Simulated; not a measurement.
KFeN: convergence with smearing width

Input of the first run (smearing width 0.3 eV); the others differ in this setting and in those tied to it:

File input.yaml:

```yaml
crystal:
  lattice:
    - [1.5408392697, 0.8896039671, 5.5102646925]
    - [-1.5408392697, 0.8896039671, 5.5102646925]
    - [0.0, -1.7792079342, 5.5102646925]
  atoms:
    - { symbol: Fe, position: [0.53581867, 0.53581867, 0.53581867], spin: 3.0 }
    - { symbol: K, position: [0.028974, 0.028974, 0.028974] }
    - { symbol: "N", position: [0.227263, 0.227263, 0.227263] }
hamiltonian:
  xc: r2scan
  pseudopotentials: { kind: nc }
magnetization:
  spin_polarized: true
kpoints:
  mp_grid: { grid: [8, 8, 8] }
scf:
  occupations: { method: gaussian, width: 0.3 }
output:
  forces: true
  stress: true
  eigenvalues: true
```

Potentials or basis: PseudoDojo standard (PBE files) with NC.

The run is started by

```console
$ dft run input.yaml --threads 2 --pin off --max-ram 5632MiB --backend cpu --events-out ev --progress --plain --runs-dir out
```

The cell comes from a database or a generator and needn't be the stable form of this composition.

Hardware: 2 threads of Intel(R) Xeon(R) 6975P-C (Granite Rapids), on a shared host.

**Question.** The values tried are 0.3 eV, 0.2 eV, 0.15 eV, 0.1 eV, 0.05 eV, 0.025 eV, 0.01 eV, 0.005 eV, loosest first. From which on does the pressure stay within 0.1 GPa of the tightest run that finished?

**Answer.** From 0.1 eV on.

```tsv
smearing width	energy less the tightest run, at zero smearing (meV/atom)	pressure (GPa)	largest force (eV/Å)	absolute moment (μB)	SCF cycles	CPU time (s)	peak memory (GiB)
0.3 eV	0.80	11.11	0.718	3.19	18	65	0.99
0.2 eV	0.79	11.44	0.688	3.24	18	65	0.97
0.15 eV	0.53	11.67	0.661	3.27	18	57	0.98
0.1 eV	0.14	11.92	0.633	3.30	19	63	0.98
0.05 eV	0.00	12.01	0.626	3.31	18	56	0.98
0.025 eV	-0.01	12.02	0.627	3.31	19	59	0.96
0.01 eV	0.00	12.02	0.627	3.31	18	57	0.98
0.005 eV	0.00	12.02	0.627	3.31	13	46	0.98
```

Against the tightest run, the energy stays within 1 meV/atom from 0.3 eV on; the largest force stays within 0.005 eV/Å from 0.05 eV on; the absolute moment stays within 0.02 μB from 0.1 eV on. Narrower smearing needs a denser k mesh, so at a fixed mesh the narrowest width isn't the most accurate. The tightest run that finished is the yardstick and may itself not be fully converged.

Caveat, for the tightest run too: the magnetic or orbital state may not be the lowest; the potentials were made for another functional, which shifts forces and pressure; a cell with one magnetic atom can't hold antiferromagnetic order, which such compounds often take.
